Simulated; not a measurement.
What moves the pressure of GaP?

```xyz
2
Lattice="0.0000 2.7252 2.7252 2.7252 0.0000 2.7252 2.7252 2.7252 0.0000" Properties=species:S:1:pos:R:3 pbc="T T T"
Ga    0.0000    0.0000    0.0000
P     4.0879    4.0879    4.0879
```

Atoms are numbered in the order listed.

The cell is COD entry 9008846, as deposited and not checked against the literature; nothing was relaxed.

These are results of DFT, PBE, all-electron LAPW, scalar-relativistic, not measurements.

Settings: a Γ-centred 10×10×10 k mesh, Fermi–Dirac smearing of 0.05 eV, basis error target 0.5 meV/atom, no spin polarisation.

In this reference run the pressure is 2.5 GPa (positive in compression). Each change below is made alone, on the same k mesh, with fractional coordinates held unless an atom is moved; x, y and z are the Cartesian axes.

Problem. Order the changes by the shift of the pressure, most negative first.
A. functional r2scan
B. volume scaled by 0.99
C. atom 2 (P) moved by (0.0693, 0.0693, 0.0693) Å
D. volume scaled by 1.01
E. volume scaled by 1.02
F. z strained by -4 % at fixed volume

Solution. A (-2.4 GPa), E (-1.7 GPa), D (-0.9 GPa), F (-0.1 GPa), C (+0.6 GPa), B (+0.9 GPa).

Time and hardware: 7 timed runs behind this (inputs of 2 atoms) took 12 to 44 s of wall time each (median 25 s), on one thread of various Arm Neoverse and Intel Xeon processors (where recorded). Some hosts were shared with other jobs. The program was a development build.
